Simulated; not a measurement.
Crystal: Cd.

```
Cd
1.0
     2.97887    0.00000    0.00000
    -1.48944    2.57978    0.00000
     0.00000    0.00000    5.61765
Cd
2
Direct
  0.66667 0.33333 0.75000
  0.33333 0.66667 0.25000
```

| Quantity | Value |
| --- | --- |
| Program | unnamed code |
| Task | relaxation of cell and atoms |
| Functional | BLYP |
| Potentials or basis | all-electron LAPW, non-relativistic |
| Basis error allowed | 0.001 eV/atom |
| k mesh | 10 × 10 × 5 |
| Occupations | gaussian, width 0.05 eV |
| Spin | collinear spin, antiferromagnetic start |
| Starting moments | [0.5, -0.5] μB |

At the start: volume 21.59 Å³/atom.

Task: Where does the relaxation end?

Result: Over 6 steps the energy falls by 123.0 meV/atom and the volume is 26.31 Å³/atom (+21.9 %); space group P6_3/mmc (No. 194, to 0.05 Å); moment 0.00 μB per cell.

The path:
| step | energy change (eV) | largest force (eV/Å) | volume (Å³) |
| --- | --- | --- | --- |
| 1 | 0.0000 | 0.0000 | 43.17 |
| 2 | -0.2251 | 0.0000 | 49.33 |
| 3 | -0.2428 | 0.0000 | 51.31 |
| 4 | -0.2459 | 0.0000 | 52.55 |
| 5 | -0.2461 | 0.0000 | 52.62 |
| 6 | -0.2461 | 0.0000 | 52.62 |

Final structure:
```xyz
2
Lattice="3.1678 0.0000 0.0000 -1.5839 2.7434 0.0000 0.0000 0.0000 6.0545" Properties=species:S:1:pos:R:3 pbc="T T T"
Cd    1.5839    0.9145    4.5409
Cd    0.0000    1.8289    1.5136
```

Caveat: the volume moved by over 15 %; relativity is left out, which matters for the heavier elements; the volume moved by +22 % from the deposited cell, more than functionals usually miss; the starting moments weren't kept.

Timing: the BLYP cell relaxation behind this (2 atoms in its input) took 2.1 min (wall time) on one thread of Intel Xeon Platinum 8259CL (Skylake/Cascade Lake), with a peak memory of 0.48 GiB. Launch command: `dft run input.yaml --threads 1 --pin off --max-ram 2560MiB --backend cpu --events-out ev --progress --plain --runs-dir out`. The host was shared, so the time is rough. The program was a development build.
